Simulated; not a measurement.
# Substitutions in Fe2As

Theory: DFT PBEsol, scalar-relativistic, plane waves, PAW. (420 eV cutoff, 10×10×6 k-mesh, Gaussian smearing of 0.10 eV, collinear spin)

The relaxed crystal:

```cif
data_structure
_symmetry_space_group_name_H-M 'P4/nmm:1'
_symmetry_Int_Tables_number 129
_cell_length_a 3.5703
_cell_length_b 3.5703
_cell_length_c 5.7648
_cell_angle_alpha 90.000
_cell_angle_beta 90.000
_cell_angle_gamma 90.000
_cell_volume 73.48
loop_
_atom_site_label
_atom_site_type_symbol
_atom_site_symmetry_multiplicity
_atom_site_Wyckoff_symbol
_atom_site_fract_x
_atom_site_fract_y
_atom_site_fract_z
_atom_site_occupancy
Fe1 Fe 2 a 0.00000 0.00000 0.00000 1
Fe2 Fe 2 c 0.00000 0.50000 0.32296 1
As1 As 2 c 0.00000 0.50000 0.73136 1
```

Each substitution replaces an element on all its sites; cell and atoms are then relaxed within the symmetry of the start. The crystals needn't be the stable forms of their compositions. Lengths are those of the primitive cell. Mesh and smearing follow each crystal's size and gap, and collinear spin was kept, from parallel moments, in Fe2As, Fe2Bi.

Spin-orbit coupling is left out, which matters for the bands and energies of heavy elements.

(1) Give the relaxed structure after As→Bi.

Results:

(1)
```cif
data_structure
_symmetry_space_group_name_H-M 'P4/nmm:1'
_symmetry_Int_Tables_number 129
_cell_length_a 3.9647
_cell_length_b 3.9647
_cell_length_c 6.3208
_cell_angle_alpha 90.000
_cell_angle_beta 90.000
_cell_angle_gamma 90.000
_cell_volume 99.36
loop_
_atom_site_label
_atom_site_type_symbol
_atom_site_symmetry_multiplicity
_atom_site_Wyckoff_symbol
_atom_site_fract_x
_atom_site_fract_y
_atom_site_fract_z
_atom_site_occupancy
Fe1 Fe 2 a 0.00000 0.00000 0.00000 1
Fe2 Fe 2 c 0.00000 0.50000 0.21918 1
Bi1 Bi 2 c 0.00000 0.50000 0.68324 1
```
It takes space group P4/nmm (No. 129, tetragonal). Conventional cell: a = 3.965 Å, b = 3.965 Å, c = 6.321 Å, α = 90.00°, β = 90.00°, γ = 90.00°. Around Fe (site symmetry -4m2) lie 4 Fe at 2.42 Å. Around Fe (site symmetry 4mm) lie 4 Fe at 2.42 Å. Bi (site symmetry 4mm) is surrounded by 9 Fe at 2.82 to 2.93 Å.

Of two of the runs behind this (PBEsol cell relaxation; inputs of 6 atoms), the shorter needed 2.3 min of wall time and the longer 5.9 min, on 1 to 2 threads of Arm Neoverse V2 or Intel Xeon 6975P-C (Granite Rapids). Launch command of the longer: `dft run input.yaml --threads 1 --pin off --max-ram 2560MiB --backend cpu --events-out ev --progress --plain --runs-dir out`. The hosts were shared, so the times are rough. The program was a development build.
